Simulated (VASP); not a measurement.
A run of VASP 6.6.1 is set up as follows.

INCAR

```
ALGO = Normal
EDIFF = 1E-6
ENCUT = 520
GGA = CA
ISIF = 2
ISMEAR = 0
LASPH = T
LCHARG = F
LMAXMIX = 4
LREAL = F
LWAVE = F
NELM = 60
PREC = Accurate
SIGMA = 0.02
```

KPOINTS

```
k-points
0
Gamma
  8 8 6
```

The input POSCAR:

```
PtS
1.0
    3.4944617300      0.0000000000      0.0000000000
    0.0000000000      3.4944617300      0.0000000000
    0.0000000000      0.0000000000      6.1162938900
Pt S
2 2
Direct
    0.0000000000      0.5000000000      0.0000000000
    0.5000000000      0.0000000000      0.5000000000
    0.0000000000      0.0000000000      0.2500000000
    0.0000000000      0.0000000000      0.7500000000
```

Contents of KPOINTS_OPT:

```
path GXMGZRAZ,XR,MA
15
line-mode
reciprocal
 0.0000000000  0.0000000000  0.0000000000  G
 0.0000000000  0.5000000000  0.0000000000  X

 0.0000000000  0.5000000000  0.0000000000  X
 0.5000000000  0.5000000000  0.0000000000  M

 0.5000000000  0.5000000000  0.0000000000  M
 0.0000000000  0.0000000000  0.0000000000  G

 0.0000000000  0.0000000000  0.0000000000  G
 0.0000000000  0.0000000000  0.5000000000  Z

 0.0000000000  0.0000000000  0.5000000000  Z
 0.0000000000  0.5000000000  0.5000000000  R

 0.0000000000  0.5000000000  0.5000000000  R
 0.5000000000  0.5000000000  0.5000000000  A

 0.5000000000  0.5000000000  0.5000000000  A
 0.0000000000  0.0000000000  0.5000000000  Z

 0.0000000000  0.5000000000  0.0000000000  X
 0.0000000000  0.5000000000  0.5000000000  R

 0.5000000000  0.5000000000  0.0000000000  M
 0.5000000000  0.5000000000  0.5000000000  A
```

Potentials or basis: VASP PAW LDA potentials, release 64 (Pt, S).

Launch:

```bash
$ cat potpaw_LDA.64/Pt/POTCAR potpaw_LDA.64/S/POTCAR > POTCAR
$ mpirun -np 1 vasp_std > vasp.out
```

(1) Predict the pressure.

(2) Predict the band gap along the path.

(3) Estimate the band gap on the k mesh.

## Answers

(1) -5.8 GPa.

(2) 0.31 eV, direct.

(3) 0.31 eV, direct.

Caveat: spin-orbit coupling is left out, which moves the levels of the heavy elements.

The LDA band structure behind this (4 atoms in its input) took 59 s on one MPI rank of Intel Xeon 6975P-C (Granite Rapids). The host was shared with other jobs.
